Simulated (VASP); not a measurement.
# PtTe₂: options of its dispersion term

PtTe₂, P-3m1 (no. 164), 3 atoms in the cell. PBE with TS with self-consistent screening; PAW potentials Pt, Te (PBE set). VASP 6.6.1.

Wanted: energy within 2 meV/atom; pressure within 0.1 GPa.

POSCAR:
```
Te2Pt
1.0
    4.0100000000      0.0000000000      0.0000000000
   -2.0050000000      3.4727618692      0.0000000000
    0.0000000000      0.0000000000      5.2010000000
Pt Te
1 2
Direct
    0.0000000000      0.0000000000      0.0000000000
    0.6666666667      0.3333333333      0.7500000000
    0.3333333333      0.6666666667      0.2500000000
```

## Self-consistent screening

| Self-consistent screening | Energy less reference (meV/atom) | Pressure (GPa) | SCF iterations | Time (s) |
|---|---|---|---|---|
| default | 0.0 | 6.97 | 15 | 53 |
| SCSRAD = 30 | 0.1 | 6.97 | 15 | 42 |
| SCSRAD = 60 | 0.0 | 6.97 | 15 | 43 |
| LSCALER0 = F | 58.8 | 7.95 | 15 | 52 |

Chosen: default; no other choice that stays within half of the tolerance saves 30 % of the time.

## The input

INCAR:
```
SYSTEM = Te2Pt
PREC     = Accurate       ! precision mode
ENCUT    = 520            ! plane-wave cutoff, eV
EDIFF    = 1E-7           ! SCF threshold, eV
ISMEAR   = 0              ! smearing method
SIGMA    = 0.02           ! smearing width, eV
LREAL    = .FALSE.        ! projectors in reciprocal space
LASPH    = .TRUE.         ! aspherical terms in the spheres
ALGO     = Normal         ! electronic algorithm
NELM     = 100            ! most SCF steps
ISIF     = 2              ! what is computed and relaxed
LWAVE    = .FALSE.        ! write WAVECAR
LCHARG   = .FALSE.        ! write CHGCAR
IVDW     = 2              ! dispersion correction
LVDWSCS  = .TRUE.        
```

KPOINTS:
```
k-points
0
Gamma
  6 6 4
```

Commands:
```
cat potpaw_PBE.64/Pt/POTCAR potpaw_PBE.64/Te/POTCAR > POTCAR
mpirun -np 1 vasp_std > vasp.out
```

Limits: the k mesh, the cutoff and the smearing weren't tested, and some of these options change the model, not its accuracy.

The chosen input took VASP 6.6.1 53 s on 1 core (Intel Xeon Platinum 8259CL @ 2.50GHz (Skylake/Cascade Lake)), a shared host.
